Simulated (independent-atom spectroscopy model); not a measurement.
Simulated without chemical shifts from Dirac-Slater cross sections, dipole angular factors and TPP-2M paths; analyser transmission is flat. The TPP-2M gap parameter is set to 0, which shortens the paths if the solid is an insulator. At this photon energy non-dipole terms are ignored and TPP-2M is extrapolated. Listed are full shells bound by more than 14 eV, with kinetic energy above 150 eV and area above 1 % of the strongest (a doublet is listed only if both partners pass the cuts on binding and kinetic energy, and then whole if its stronger partner passes 1 %); Auger lines and the 2s levels of N, O and F are left out, and shallow levels are bands in real solids. Conditions: photon energy 5414.7 eV, 54.7° between source and analyser; density 7.954 g/cm³.

Problem. Which composition gives this spectrum?

```
binding energy (eV)  relative intensity
               40.4                 3.2
               41.9                 2.3
               48.9                 1.9
               50.6                 1.4
               57.2                 3.8
               74.2                 2.1
               83.9                 3.7
               87.6                 3.0
              103.3                14.5
              107.2                 2.0
              123.0                 8.0
              169.4                 6.1
              186.0                 3.2
              335.1                20.8
              353.2                15.4
              546.3                20.9
              573.0                20.1
              583.4                14.4
              619.3                11.3
              630.8                 8.1
              642.7                10.9
              762.1                 8.7
              820.8                44.6
              870.8                24.5
              875.0                23.7
              931.0                13.0
             1006.0                24.2
             1072.0                12.5
             2206.0                79.5
             2291.0                57.5
             2743.0                54.0
             3148.0                23.4
             3425.0                14.6
             4341.0               100.0
             4557.0                45.5
             4612.0                45.0
             4852.0                18.7
             4939.0                19.1
             5188.0                 6.2
```

In this model the signal per atom, relative to the largest, is 0.629 for the peak at 4341.0, 0.572 for the peak at 4557.0, 1.00 for the peak at 2206.0.

A. Te₂AuI
B. TeAuI
C. Te₂Au₂I₃
D. Te₂Au₂I

Solution. A. Assignments: 40.4 Te 4d5/2, 41.9 Te 4d3/2, 48.9 I 4d5/2, 50.6 I 4d3/2, 57.2 Au 5p3/2, 74.2 Au 5p1/2, 83.9 Au 4f7/2, 87.6 Au 4f5/2, 103.3 Te 4p, 107.2 Au 5s, 123.0 I 4p, 169.4 Te 4s, 186.0 I 4s, 335.1 Au 4d5/2, 353.2 Au 4d3/2, 546.3 Au 4p3/2, 573.0 Te 3d5/2, 583.4 Te 3d3/2, 619.3 I 3d5/2, 630.8 I 3d3/2, 642.7 Au 4p1/2, 762.1 Au 4s, 820.8 Te 3p3/2, 870.8 Te 3p1/2, 875.0 I 3p3/2, 931.0 I 3p1/2, 1006.0 Te 3s, 1072.0 I 3s, 2206.0 Au 3d5/2, 2291.0 Au 3d3/2, 2743.0 Au 3p3/2, 3148.0 Au 3p1/2, 3425.0 Au 3s, 4341.0 Te 2p3/2, 4557.0 I 2p3/2, 4612.0 Te 2p1/2, 4852.0 I 2p1/2, 4939.0 Te 2s, 5188.0 I 2s. Intensity over signal per atom gives Te 100.0/0.629 ≈ 160, I 45.5/0.572 ≈ 80, Au 79.5/1.00 ≈ 80, in the ratio 2 : 1 : 1.
